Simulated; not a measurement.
## VO$_{2}$: which magnetic state is lowest?

These are results of DFT PBE+U, scalar-relativistic, plane waves, PAW, not measurements.

```
CELL_PARAMETERS angstrom
2.51207 -1.53360 0.00000
2.51207 1.53360 0.00000
-1.55291 0.00000 4.80323
ATOMIC_POSITIONS crystal
V 0.00000 0.00000 0.00000
O 0.73833 0.73833 0.20108
O 0.26167 0.26167 0.79892
```

| Property | Result |
| --- | --- |
| plane-wave cutoff | 420 eV |
| Γ-centred k-mesh | 16×16×10 |
| occupation rule | Gaussian smearing, 0.05 eV |
| U_eff on Löwdin-orthogonalised atomic d orbitals | V 4 eV |
| list of starting moments (μB, in atom order) | 2 0 0 |
| check for lower electronic states after the SCF | on |

All runs keep this geometry, which isn't relaxed for the lowest state (largest force there 0.429 eV/Å, pressure -3.1 GPa; forces reach 0.90 eV/Å in another state) and needn't be a stable compound; relaxing each order can shift differences of a few meV. Site moments are spin moments in atom-centred spheres that scale with the neighbour distance. The states are those that the runs reached from these starts; a lower one can exist. No antiferromagnetic start is among these.

Q: Starts tried: no spin; ferromagnetic. Which state comes out lowest, and what are the moments?

A: Of the states reached here, with no antiferromagnetic start among them, the lowest is ferromagnetic, reached from the start “ferromagnetic”, with site moments (μB) V +0.85, O -0.05 (×2).

| start | ends | energy above lowest (meV/atom) | site moments (μB) | gap on mesh (eV) | P (GPa) |
| --- | --- | --- | --- | --- | --- |
| no spin | non-magnetic | 323 | none over 0.05 | metal | -5.1 |
| ferromagnetic | ferromagnetic | 0.00 | V +0.85, O -0.05 (×2) | 1.40 | -3.1 |

Cost: 2 runs of about 2.9 core-minutes in all, on Intel Xeon Platinum 8581C (Emerald Rapids) (shared hosts).